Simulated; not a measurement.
**Two runs on Ta**

The cell is COD entry 1534932, as deposited and not checked against the literature; nothing was relaxed. The listed cell was then made from it by scaling, straining or moving an atom.

First run: DFT, PBE, PAW with the program's default frozen-core files, scalar-relativistic.

Command: `dft run input.yaml --threads 1 --pin off --max-ram 2048MiB --backend cpu --events-out ev --progress --plain --runs-dir out` The run took 5 s on 1 thread of Arm Neoverse V1, on a shared host, peak memory 0.38 GiB.

```yaml
crystal:
  lattice:
    - [0.0, 2.1314218691, 2.0678]
    - [2.1314218691, 0.0, 2.0678]
    - [2.1314218691, 2.1314218691, 0.0]
  atoms:
    - { symbol: Ta, position: [0.0, 0.0, 0.0] }
kpoints:
  mp_grid: { grid: [15, 15, 15] }
scf:
  occupations: { method: fermi_dirac, width: 0.08 }
hamiltonian:
  xc: pbe
  pseudopotentials: { kind: paw }
output:
  forces: true
  stress: true
  eigenvalues: true
  efg: { contact_densities: true }
```

Result: converged; pressure 0.41 GPa; 6 SCF iterations.

Spin–orbit coupling is left out, though it moves levels of the heavy atoms by tenths of an eV or more.

The input is then changed:

```diff
@@ -9,5 +9,5 @@
   mp_grid: { grid: [15, 15, 15] }
 scf:
-  occupations: { method: fermi_dirac, width: 0.08 }
+  occupations: { method: methfessel_paxton, width: 0.3 }
 hamiltonian:
   xc: pbe
@@ -18,3 +18,5 @@
   eigenvalues: true
   efg: { contact_densities: true }
+basis:
+  ecutwfc: "500 eV"
```

Q: What does the second run give?

A: It converged; energy at zero smearing -0.7 meV/atom from the first run; pressure 0.31 GPa; 5 SCF iterations.
